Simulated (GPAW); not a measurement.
TiAs: band structure with vdW-DF-cx

TiAs:

```
As Ti
1.0
     3.68019    0.00000    0.00000
    -1.84009    3.18714    0.00000
     0.00000    0.00000    6.02367
As Ti
2 2
Direct
  0.33333 0.66667 0.25000
  0.66667 0.33333 0.75000
  0.00000 0.00000 0.00000
  0.00000 0.00000 0.50000
```

The cell is a database's computed one.

| Quantity | Value |
| --- | --- |
| Program | GPAW 26.7.0 |
| Task | band structure |
| Functional | vdW-DF-cx |
| Potentials or basis | GPAW PAW data sets (gpaw-data 1.2.1) |
| Cutoff | 600 eV |
| Basis | pw |
| k mesh | 6 × 6 × 3 |
| Occupations | fermi-dirac, width 0.05 eV |
| Spin | spin-orbit coupling, no magnetisation |
| Maxiter | 150 |
| Band path | GMKGALHA,LM,KH |
| Band points | 100 |
| spin axis theta (degrees) | 90 |
| spin axis phi (degrees) | 45 |
| Soc after scf | second variation |

The band gap along the path is none (metal or under the smearing width).

Levels at the corners of the path, in eV from the Fermi level:
```csv
point,band 30,band 31,band 32,band 33,band 34,band 35,band 36,band 37,band 38,band 39
Γ,-0.26,-0.25,-0.25,-0.13,-0.13,-0.11,-0.11,0.48,0.48,0.88
M,-2.94,-1.56,-1.56,-1.48,-1.48,0.53,0.53,0.97,0.97,1.01
K,-3.16,-2.34,-2.34,0.23,0.23,0.80,0.80,0.85,0.85,0.95
Γ,-0.26,-0.25,-0.25,-0.13,-0.13,-0.11,-0.11,0.48,0.48,0.88
A,-1.99,-1.99,-1.99,0.34,0.34,0.34,0.34,0.35,0.35,0.35
L,-2.34,-2.34,-2.34,-0.36,-0.36,-0.36,-0.36,1.16,1.16,1.16
H,-2.73,-2.70,-2.70,0.19,0.19,0.20,0.20,0.89,0.89,0.90
A,-1.99,-1.99,-1.99,0.34,0.34,0.34,0.34,0.35,0.35,0.35
L,-2.34,-2.34,-2.34,-0.36,-0.36,-0.36,-0.36,1.16,1.16,1.16
M,-2.94,-1.56,-1.56,-1.48,-1.48,0.53,0.53,0.97,0.97,1.01
K,-3.16,-2.34,-2.34,0.23,0.23,0.80,0.80,0.85,0.85,0.95
H,-2.73,-2.70,-2.70,0.19,0.19,0.20,0.20,0.89,0.89,0.90
```

Run time: 2.5 min on 1 thread of Arm Neoverse V1 (shared host), peak memory 0.53 GiB.

Caveat: spin-orbit coupling was added after a scalar SCF, so levels and gaps hold it while energy, forces, pressure and moments don't; this program's spin-orbit splittings come out too wide for heavy elements.
